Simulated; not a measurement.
YHSe:

```
Y Se H
1.0
     3.84093    0.00000    0.00000
    -1.92047    3.32634    0.00000
     0.00000    0.00000    3.91555
Y Se H
1 1 1
Cartesian
  0.0000 0.0000 0.0000
  1.9205 1.1088 1.9578
  0.0000 2.2176 0.0000
```

The cell comes from a database or a generator and needn't be the stable form of this composition.

Base run:

* Program: an electronic-structure code
* Functional: PBE0
* Potentials or basis: built-in PAW
* Cutoff: 420 eV
* Density cutoff: 1680 eV
* k mesh: 5 × 5 × 4
* Occupations: fermi-dirac, width 0.05 eV
* Spin: no spin polarisation

Its results: band gap on the k mesh 2.94 eV, indirect (least direct gap 3.39 eV).

Question: After a change of settings the same cell gave: band gap on the k mesh 2.30 eV, indirect (least direct gap 2.73 eV). Which change was it?
A. functional from PBE0 to r2SCAN0; cutoff from 420 eV to 500 eV; density cutoff from 1680 eV to 2000 eV
B. functional from PBE0 to r2SCAN; cutoff from 420 eV to 500 eV; density cutoff from 1680 eV to 2000 eV
C. functional from PBE0 to HSE06
D. functional from PBE0 to PBEsol

Answer: C.

Not every run made on this cell is shown here.

Run times: 6 timed runs behind this (inputs of 3 atoms) took 3.9 s to 3.5 min of wall time each (median 88 s), on 2 threads of Arm Neoverse V1. For example: PBEsol band structure, 3.9 s; r2SCAN0 band structure, 3.5 min. This isn't a like-for-like benchmark. The hosts were shared with other jobs. The program was a development build.
